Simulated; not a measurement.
# Na2WO4 (Fd-3m): the band gap by level of theory

From the experimental literature:
- lattice constant a: 9.122 ± 0.002 Å (cubic cell edge; 300 K; powder XRD, Rietveld refinement; ceramic; “Characterizations and morphology of sodium tungstate particles”, 2018, pmc:6124057)

The calculated numbers come from an electronic-structure code. Calculated for a static, non-magnetic cell.

Na2WO4 (Fd-3m) from a database of computed structures, relaxed with r2SCAN. The symmetry is Fd-3m (No. 227, cubic); a = 9.088 Å in the conventional setting, 13.41 Å³ an atom. Na has 6 O at 2.38 Å; W has 4 O at 1.78 Å; O has 1 W at 1.78 Å and 3 Na at 2.38 Å.

```
Na W O
1.0
     0.00000    4.54422    4.54422
     4.54422    0.00000    4.54422
     4.54422    4.54422    0.00000
Na W O
4 2 8
Cartesian
  5.6803 3.4082 3.4082
  3.4082 5.6803 3.4082
  3.4082 3.4082 5.6803
  5.6803 5.6803 5.6803
  2.2721 2.2721 2.2721
  0.0000 0.0000 0.0000
  3.3023 5.7862 5.7862
  5.7862 3.3023 5.7862
  5.7862 5.7862 3.3023
  3.3023 3.3023 3.3023
  8.0583 5.5744 5.5744
  5.5744 8.0583 5.5744
  5.5744 5.5744 8.0583
  8.0583 8.0583 8.0583
```

Band edges at fixed r2SCAN geometry:
```
  level  k mesh  gap (eV)      kind           edges  least direct gap (eV)
    PBE   6×6×6      5.16    direct               Γ                   5.16
PBE+SOC   6×6×6      5.16    direct               Γ                   5.16
 r2SCAN   6×6×6      5.71  indirect  Γ → Γ–X (0.67)                   5.74
  HSE06   4×4×4      6.75    direct               Γ                   6.75
   PBE0   4×4×4      7.49    direct               Γ                   7.49
```
PBE: smearing of 0.02 eV; the others have fixed occupations.
Wave cutoffs: 420 eV, 500 eV (r2SCAN).

With HSE06 the gap is 6.75 eV and direct, at Γ. Spin-orbit coupling changes the PBE gap by 0.00 eV, to 5.16 eV.

r2SCAN covers 35 % of the step from PBE to HSE06. For gaps to 0.1 eV, spin-orbit coupling (up to 0.01 eV here) can be left out. Direct and least gap lie within 0.04 eV at some levels, so the kind of gap isn't settled.

Comparison with experiment:
- Lattice constant a, measured 9.122 Å: PBE 9.239 (+1.3 %), r2SCAN 9.088 (-0.4 %).
The calculated lattice is static; the measured one holds thermal expansion and zero-point motion. Reports marked as nanostructured, strained, doped, implanted or mixed samples, and transport gaps, were set aside.

Only the levels marked +SOC include spin-orbit coupling.

The meshes of the hybrids are coarse, so their gaps aren't converged to the digits shown.

Timing: 7 timed runs behind this (inputs of 14 atoms) took 3.7 to 68 s of wall time each (median 5.8 s), on one NVIDIA H100 GPU, with 2 threads of AMD EPYC 7R13 (Zen 3). For example: PBE band structure, 3.7 s; r2SCAN single point, 4.2 s; r2SCAN relaxation, 4.9 s; PBE relaxation, 7.6 s; PBE0 single point, 64 s; HSE06 single point, 68 s. This isn't a like-for-like benchmark. The hosts were shared with other jobs. The program was a development build.
